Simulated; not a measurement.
The cell is the one relaxed in the Materials Project (mp-1018040), not relaxed further here; entries there can be hypothetical. The listed cell was then made from it by scaling, straining or moving an atom.

MgSe: DFT, PBE, PAW with the program's default frozen-core files, scalar-relativistic. What sets it apart from a plain run of this crystal: equal xx and yy strain of +1 %.

Command: `dft run input.yaml --threads 1 --pin off --max-ram 6144MiB --backend cpu --events-out ev --progress --plain --runs-dir out` The run took 5.8 s on 1 thread of Intel(R) Xeon(R) Platinum 8488C (Sapphire Rapids), on a shared host, peak memory 0.41 GiB.

```yaml
crystal:
  lattice:
    - [4.2636818855, 0.0, 0.0]
    - [-2.1318409427, 3.6924568265, 0.0]
    - [0.0, 0.0, 6.81671783]
  atoms:
    - { symbol: Mg, position: [0.6666666667, 0.3333333333, 0.49831224] }
    - { symbol: Mg, position: [0.3333333333, 0.6666666667, 0.99831224] }
    - { symbol: Se, position: [0.6666666667, 0.3333333333, 0.87668776] }
    - { symbol: Se, position: [0.3333333333, 0.6666666667, 0.37668776] }
kpoints:
  mp_grid: { grid: [7, 7, 4] }
scf:
  occupations: { method: fermi_dirac, width: 0.01 }
hamiltonian:
  xc: pbe
  pseudopotentials: { kind: paw }
output:
  forces: true
  stress: true
  eigenvalues: true
  efg: { contact_densities: true }
```

Output (standing set-up lines are left out):

```
Crystal: 4 atoms, lattice volume = 107.319 Å³
Basis set: ecut = 420 eV, 2069 PW (Γ), exchange–correlation on 60×60×96 points (8 copies of the dense FFT grid, shifted against one another)
Space group: P63mc (ITA 186), of the structure as read, at distance tolerance 4.8e-5 Å
SCF iter   1: F=—  HF=-14790.804574 eV  |F-HF|=—  |Δ(HF+E_count)|=         —  Δρ=6.17e-4  dr2=6.26e-4  ethr=1.77e-3  ⟨swp⟩=6.7  Hψ=3361  notcnv=0
preconditioner: auto → Resta (q_TF=auto, 2.418 Å⁻¹)  ε∞=3.1  [insulator: Δε(μ)=2.558 eV  Ē_g=9.929 eV  σ=0.010 eV  W_gap=1.00  n_scr=22 (ndim 8)  ℏωp=14.3 eV  f_vac=0.123  D(μ)=0.00/eV (n_scr^D=0)  ε∞_Penn≈3.1]
SCF iter   2: F=—  HF=-14790.803612 eV  |F-HF|=—  |Δ(HF+E_count)|=   9.63e-4  Δρ=3.55e-4  dr2=2.12e-4  ethr=1.20e-6  ⟨swp⟩=2.2  Hψ=1698  notcnv=0  defer=41
SCF iter   3: F=—  HF=-14790.803588 eV  |F-HF|=—  |Δ(HF+E_count)|=   2.36e-5  Δρ=1.41e-4  dr2=1.78e-5  ethr=4.08e-7  ⟨swp⟩=2.5  Hψ=1396  notcnv=0  defer=17
automatic band count: iteration 3 solves 31 bands in place of 32: the levels show a gap, and the empty bands left out lie too high to hold charge; the band table lists the bands solved (type scf.n_extra_bands for more)
SCF iter   4: F=—  HF=-14790.803603 eV  |F-HF|=—  |Δ(HF+E_count)|=   1.48e-5  Δρ=6.96e-5  dr2=4.26e-6  ethr=3.42e-8  ⟨swp⟩=2.0  Hψ=1303  notcnv=0  defer=17
SCF iter   5: F=—  HF=-14790.803607 eV  |F-HF|=—  |Δ(HF+E_count)|=   4.54e-6  Δρ=2.33e-5  dr2=5.95e-7  ethr=8.20e-9  ⟨swp⟩=2.0  Hψ=1063  notcnv=0  defer=17
SCF iter   6: F=-14790.803608 eV  HF=-14790.803608 eV  |F-HF|=8.78e-9  |Δ(HF+E_count)|=   5.59e-7  Δρ=4.77e-6  dr2=2.11e-8  ethr=1.92e-10  ⟨swp⟩=5.2  Hψ=3606  notcnv=0
SCF 1 converged in 6 iterations: F = -14790.803608 eV  dr2 = 2.11e-8
  greatest PAW one-centre occupation: 1.000 electrons in one spin orbital (limit 2), on the Mg atom at site 1 (counted from 0), in its partial waves of l = 0
SCF converged after 6 iterations
Free energy (F): -14790.803608 eV
Harris-Foulkes:  -14790.803608 eV  (|F-HF|=8.78e-9)
Internal energy: -14790.803608 eV  (E = F + TS)
E sigma→0 (E₀):  -14790.803608 eV
Fermi energy:    5.335774 eV
--- Per-component energies (eV) ---
  E_band       = -1556.180866
  E_kinetic    = 390.816008
  E_local      = -8883.594929  (includes V_loc(G=0)·N_el)
  E_nonlocal   = -1002.418625
  E_hartree    = 3914.342601
  E_xc         = -267.826542
  E_vxc        = -273.003840  (∫ρ·V_xc dr)
  E_paw        = -4406.690440  (= ΣΔE_a)
  E_vpaw       = 383.328424  (= ΣTr[D̂ρ^β])
  E_aug_tail   = -0.001181  (compensation charges beyond the density's cutoff)
  E_ewald      = -4535.430499
  E_smearing   = -0.000000  (= −TS)
  E_closure    = -0.000000  (closes the sum)
  Σ components = -14790.803608   (vs F -14790.803608, Δ=0.00e0)
--- Forces (eV/Å), atoms counted from 1 ---
  atom   1  Mg    -0.00000000     0.00000000    -0.07371421
  atom   2  Mg     0.00000000    -0.00000000    -0.07371421
  atom   3  Se    -0.00000000     0.00000000     0.07365967
  atom   4  Se     0.00000000     0.00000000     0.07365967
  max |Σ_I F_I| component: 1.09e-4 eV/Å
--- Stress (GPa, compression-positive) ---
       -0.082292       0.000000      -0.000000
        0.000000      -0.082292      -0.000000
       -0.000000      -0.000000       0.702553
  P = ⅓ Tr σ = 0.1793 GPa (1.793 kbar)
--- PAW observables at the nuclei: V_zz in 10²¹ V/m², potentials from the cell's mean, atoms counted from 1 ---
  atom   1  Mg V_zz =    -0.010646   η = 0.0000   by run symmetry: allowed
            electrostatic potential = -1098.803660 V   contact ρ = 7798.241582 e/Å³
  atom   2  Mg V_zz =    -0.010646   η = 0.0000   by run symmetry: allowed
            electrostatic potential = -1098.803660 V   contact ρ = 7798.241582 e/Å³
  atom   3  Se V_zz =    -0.553488   η = 0.0000   by run symmetry: allowed
            electrostatic potential = -4707.017411 V   contact ρ = 262867.878090 e/Å³
  atom   4  Se V_zz =    -0.553488   η = 0.0000   by run symmetry: allowed
            electrostatic potential = -4707.017411 V   contact ρ = 262867.878090 e/Å³
--- Band table (eV; the first three rows and the last of 24) ---
  k-point 0: bands = ["-70.4546", "-70.4546", "-41.5320", "-41.5320", "-41.5319", "-41.5319", "-41.5308", "-41.5305", "-41.5273", "-41.5273", "-41.5272", "-41.5272", "-37.2107", "-37.2091", "-37.2085", "-37.2085", "-37.2082", "-37.2082", "-7.5726", "-7.0035", "0.8650", "3.5244", "3.5244", "3.9692", "3.9692", "4.0533", "6.6182", "7.8664", "10.7713", "10.7713", "11.4523"]
  k-point 1: bands = ["-70.4546", "-70.4546", "-41.5319", "-41.5319", "-41.5319", "-41.5319", "-41.5308", "-41.5306", "-41.5272", "-41.5272", "-41.5272", "-41.5272", "-37.2105", "-37.2093", "-37.2085", "-37.2085", "-37.2083", "-37.2083", "-7.4980", "-7.0970", "1.1928", "3.2730", "3.5852", "3.5852", "3.8994", "3.8994", "7.3802", "8.0050", "10.7621", "10.7621", "11.0357"]
  k-point 2: bands = ["-70.4546", "-70.4546", "-41.5319", "-41.5319", "-41.5319", "-41.5319", "-41.5307", "-41.5307", "-41.5272", "-41.5272", "-41.5272", "-41.5272", "-37.2099", "-37.2099", "-37.2084", "-37.2084", "-37.2084", "-37.2084", "-7.3068", "-7.3068", "2.0806", "2.0806", "3.7378", "3.7378", "3.7378", "3.7378", "8.1215", "8.1215", "10.9639", "10.9639", "10.9639"]
  k-point 23: bands = ["-70.4546", "-70.4546", "-41.5318", "-41.5318", "-41.5317", "-41.5317", "-41.5306", "-41.5306", "-41.5272", "-41.5272", "-41.5272", "-41.5272", "-37.2101", "-37.2101", "-37.2091", "-37.2091", "-37.2089", "-37.2089", "-6.9238", "-6.9238", "1.2087", "1.2087", "2.2861", "2.2861", "3.4825", "3.4825", "8.9721", "8.9721", "10.1765", "10.1765", "11.4616"]
```
